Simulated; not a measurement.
OH3Cl (R3m) from a database of computed structures at its r2SCAN+rVV10 geometry, run in a PAW code at 4 levels of theory. (Simulation; spin polarisation is off.)

The LDA input:
```yaml
crystal:
  lattice:
    - [2.4134113893, 1.3933837153, 2.6911972733]
    - [-2.4134113893, 1.3933837153, 2.6911972733]
    - [0.0, -2.7867674306, 2.6911972733]
  atoms:
    - { symbol: H, position: [0.6439717379, 0.3000413315, 0.3000413315] }
    - { symbol: H, position: [0.3000413315, 0.6439717379, 0.3000413315] }
    - { symbol: H, position: [0.3000413315, 0.3000413315, 0.6439717379] }
    - { symbol: Cl, position: [0.004124801, 0.004124801, 0.004124801] }
    - { symbol: O, position: [0.4558217981, 0.4558217981, 0.4558217981] }
kpoints:
  mp_grid: { grid: [8, 8, 8] }
  band_path:
    path:
      - [0.0, 0.0, 0.0]
      - [0.5, 0.5, 0.5]
      - [0.6546191035, 0.3453808965, 0.5]
      - [0.5, -0.3453808965, 0.3453808965]
      - [0.5, 0.0, 0.0]
      - [0.4226904482, -0.4226904482, 0.0]
      - [0.5773095518, 0.0, 0.4226904482]
      - [0.5, 0.0, 0.5]
    npoints: 1
hamiltonian:
  xc: lda
scf:
  occupations: { method: fixed }
  n_extra_bands: 5
output:
  forces: true
  stress: true
  eigenvalues: true
```

Main results, then, where recorded, the levels near the gap in eV from the Fermi energy (columns number the bands from 0), one row a point of the path (Γ, T, H₂, H₀, L, S₀, S₂, F):
```
Crystal: 5 atoms, lattice volume = 54.300 Å³
Symmetry: 6 space group operations
Space group: R3m (ITA 160)
```
```
Basis set: ecut = 420 eV, 1071 PW (Γ)
Bands: 13, of which v1, the nominal top of the filled ones, is band 8 counted from 1 (7 counted from 0)
k-points: 65 of 512 (time reversal used)
Free energy (F): -1648.261967 eV
Fermi energy:    -0.248242 eV
--- Forces (eV/Å), atoms counted from 1 ---
  atom   1  H       0.53978      0.31164    -0.16606
  atom   2  H     -0.53978      0.31164    -0.16606
  atom   3  H       0.00000    -0.62328    -0.16606
  atom   4  Cl      0.00000      0.00000      0.10095
  atom   5  O       0.00000      0.00000      0.39722
--- Stress (GPa, compression-positive) ---
        0.570141       0.000000       0.000000
        0.000000       0.570141       0.000000
        0.000000       0.000000      -0.267549
  P = ⅓ Tr σ = 0.2909 GPa (2.909 kbar)
```
```tsv
band_5	band_6	band_7	band_8	band_9	band_10
-0.518	-0.518	0.000	5.018	8.682	8.682
-1.383	-1.359	-1.359	7.690	9.495	9.495
-1.385	-1.166	-0.762	7.883	8.527	9.633
-1.385	-1.166	-0.762	7.883	8.527	9.633
-1.968	-0.691	-0.200	7.806	9.289	9.916
-1.125	-0.877	-0.363	7.111	8.273	9.826
-1.125	-0.877	-0.363	7.111	8.273	9.826
-0.971	-0.908	-0.374	6.823	8.251	9.781
```

With LDA the gap is 5.02 eV and direct, at Γ.

r2SCAN. Against the first input these blocks differ (the band path and keys that only write files left aside):
```yaml
hamiltonian:
  xc: r2scan
```

```
Basis set: ecut = 500 eV, 1365 PW (Γ)
Bands: 13, of which v1, the nominal top of the filled ones, is band 8 counted from 1 (7 counted from 0)
k-points: 65 of 512 (time reversal used)
Free energy (F): -1701.975998 eV
Fermi energy:    -0.454028 eV
--- Forces (eV/Å), atoms counted from 1 ---
  atom   1  H     -0.01596    -0.00921      0.00482
  atom   2  H       0.01596    -0.00921      0.00482
  atom   3  H       0.00000      0.01843      0.00482
  atom   4  Cl      0.00000      0.00000      0.01642
  atom   5  O       0.00000      0.00000    -0.03083
--- Stress (GPa, compression-positive) ---
        0.475157       0.000000       0.000000
        0.000000       0.475157       0.000000
        0.000000       0.000000       0.685279
  P = ⅓ Tr σ = 0.5452 GPa (5.452 kbar)
```
```tsv
band_5	band_6	band_7	band_8	band_9	band_10
-0.491	-0.491	0.000	6.003	9.694	9.694
-1.364	-1.310	-1.310	8.564	10.475	10.475
-1.343	-1.121	-0.748	8.745	9.454	10.577
-1.343	-1.121	-0.748	8.745	9.454	10.577
-1.900	-0.658	-0.187	8.856	10.292	10.947
-1.088	-0.853	-0.352	7.969	9.290	10.733
-1.088	-0.853	-0.352	7.969	9.290	10.733
-0.951	-0.871	-0.366	7.677	9.277	10.653
```

With r2SCAN the gap is 6.00 eV and direct, at Γ. The mean pressure at these positions is +0.55 GPa, compression counted positive.

HSE06. Against the first input these blocks differ (the band path and keys that only write files left aside):
```yaml
kpoints:
  mp_grid: { grid: [4, 4, 4] }
hamiltonian:
  xc: hse06
```

```
Basis set: ecut = 420 eV, 1071 PW (Γ)
Bands: 13, of which v1, the nominal top of the filled ones, is band 8 counted from 1 (7 counted from 0)
k-points: 13 of 64 (time reversal used)
Exchange kernel: α = 0.2500, screened, ω = 0.2079 Å⁻¹, Wigner–Seitz truncation, v(0) = 1031.0388 eV·Å³, q-mesh 4×4×4
hybrid outer 1: dexx = +4.155e-3 eV, tail = 7.52e-6 eV
hybrid outer 2: dexx = +7.344e-8 eV, tail = 3.18e-9 eV, Δε = 5.43e-4 eV, ΔF = 5.10e-3 eV/Å
Free energy (F): -1696.995468 eV
Fermi energy:    -1.017346 eV
--- Forces (eV/Å), atoms counted from 1 ---
  atom   1  H     -0.13969    -0.08065      0.06236
  atom   2  H       0.13969    -0.08065      0.06236
  atom   3  H       0.00000      0.16130      0.06236
  atom   4  Cl      0.00000      0.00000      0.06152
  atom   5  O       0.00000      0.00000    -0.24843
--- Stress (GPa, compression-positive) ---
        0.393572       0.000000       0.000000
        0.000000       0.393572       0.000000
        0.000000       0.000000       1.607502
  P = ⅓ Tr σ = 0.7982 GPa (7.982 kbar)
```
```tsv
band_5	band_6	band_7	band_8	band_9	band_10
-0.479	-0.479	0.000	6.825	10.518	10.518
-1.435	-1.335	-1.335	9.505	11.456	11.456
-1.383	-1.147	-0.794	9.708	10.366	11.559
-1.383	-1.147	-0.794	9.708	10.366	11.559
-1.956	-0.651	-0.187	9.695	11.219	11.776
-1.129	-0.896	-0.355	8.886	10.113	11.736
-1.129	-0.896	-0.355	8.886	10.113	11.736
-1.018	-0.889	-0.371	8.590	10.089	11.648
```

With HSE06 the gap is 6.83 eV and direct, at Γ. The mean pressure at these positions is +0.8 GPa, compression counted positive. The stress of a hybrid is loosely converged here.

**Question.** In the first input these blocks are replaced (the band path and keys that only write files left aside):
```yaml
crystal:
  # lattice and atoms as above
  host: atoms
kpoints:
  mp_grid: { grid: [4, 4, 4] }
hamiltonian:
  xc:
    exchange: pbe
    correlation: pbe
    exx: { coeff: inverse_dielectric }
```
What comes out?

**Answer.**
```
ε∞ on k-mesh 4×4×4 of a primitive cell: xx 2.7334, yy 2.7334, zz 2.3088; 3/Tr ε∞, of that cell with its empty space = 0.38582330455542124
Basis set: ecut = 420 eV, 1071 PW (Γ)
Bands: 13, of which v1, the nominal top of the filled ones, is band 8 counted from 1 (7 counted from 0)
k-points: 13 of 64 (time reversal used)
hybrid outer 1: dexx = +1.897e-2 eV, tail = 5.31e-5 eV
hybrid outer 2: dexx = +1.233e-6 eV, tail = 3.72e-8 eV, Δε = 2.15e-3 eV, ΔF = 6.07e-3 eV/Å
Free energy (F): -1697.816569 eV
Fermi energy:    -2.188062 eV
--- Forces (eV/Å), atoms counted from 1 ---
  atom   1  H     -0.37790    -0.21818      0.16628
  atom   2  H       0.37790    -0.21818      0.16628
  atom   3  H       0.00000      0.43636      0.16628
  atom   4  Cl      0.00000      0.00000      0.06290
  atom   5  O       0.00000      0.00000    -0.56152
--- Stress (GPa, compression-positive) ---
       -0.994488       0.000000       0.000000
        0.000000      -0.994488       0.000000
        0.000000       0.000000       1.036120
  P = ⅓ Tr σ = -0.3176 GPa (-3.176 kbar)
```
```tsv
band_5	band_6	band_7	band_8	band_9	band_10
-0.470	-0.470	0.000	8.769	12.473	12.473
-1.516	-1.373	-1.373	11.504	13.562	13.562
-1.436	-1.181	-0.835	11.783	12.349	13.687
-1.436	-1.181	-0.835	11.783	12.349	13.687
-2.026	-0.652	-0.190	11.673	13.287	13.770
-1.172	-0.936	-0.360	10.889	12.099	13.904
-1.172	-0.936	-0.360	10.889	12.099	13.904
-1.078	-0.908	-0.378	10.587	12.063	13.803
```
The DDH-PBE0 gap is direct at Γ: 8.77 eV. With the atoms held, the mean pressure is -0.3 GPa (compression positive). (The program warns that its thresholds are loose for a hybrid's stress.)

Small level splittings and stresses of the hybrids carry the error of their coarser meshes.

Totals of different functionals can't be compared.

Time and hardware: 8 timed runs behind this (inputs of 5 atoms) took 1.9 to 27 s of wall time each (median 13 s), on 4 threads of Arm Neoverse V1. Among them: LDA single point, 1.9 s; PBE band structure, 2.7 s; r2SCAN single point, 5 s; HSE06 single point, 15 s; r2SCAN+rVV10 relaxation, 27 s. Launch command: `dft run input.yaml --threads 4 --pin off --max-ram 5529MiB --backend cpu --events-out ev --progress --plain --runs-dir out`. This isn't a like-for-like benchmark. The machines were shared with other jobs. The program was a development build.
